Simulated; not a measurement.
TiAl: the effect of target pressure

TiAl:

```xyz
2
Lattice="2.8673 0.0000 0.0000 -1.4336 2.4831 0.0000 0.0000 0.0000 4.6781" Properties=species:S:1:pos:R:3 pbc="T T T"
Ti    0.0000    0.0000    0.0000
Al    0.0000    1.6554    2.3390
```

The cell comes from a database or a generator and needn't be the stable form of this composition.

Alike in all runs:

```yaml
Program: an electronic-structure code
Task: relaxation of cell and atoms
Functional: PBEsol
Potentials_or_basis: built-in PAW
Cutoff: "420 eV (not typed: the program's choice for these potentials)"
k_mesh: 11 × 11 × 6
Occupations: fermi-dirac, width 0.05 eV
Spin: no spin polarisation
```

Each run relaxes the cell or the atoms first.

```tsv
target pressure	relaxed volume (Å³/atom)
0 GPa	16.23
2 GPa	?
5 GPa	15.56
10 GPa	15.00
20 GPa	14.10
30 GPa	13.38
```

Task: What does the run with target pressure 2 GPa give?

Result: Relaxed volume 15.95 Å³/atom.

Worked out: In Murnaghan's law V^(-B') rises as a straight line in P. The other rows fit best with B' = 3.2, V0 = 16.22 Å³/atom and B0 = 113 GPa, which gives 15.95 Å³/atom at 2 GPa, against the run's 15.95.

Caveats: the plane-wave basis is chosen anew once the cell has moved, so the energies of steps on either side of that aren't comparable; the PAW data sets come from PBE, with cores solved anew for the run's functional, which leaves a small shift of forces and pressure; the volume moved by over 15 % (some runs).

Cost: 6 timed runs behind this (PBEsol cell relaxation; inputs of 2 atoms) took 8.1 to 11 s of wall time each (median 9.9 s), on 2 threads of Arm Neoverse V1. Launch command: `dft run input.yaml --threads 2 --pin off --max-ram 5632MiB --backend cpu --events-out ev --progress --plain --runs-dir out`. The hosts were shared, and the program was a development build.
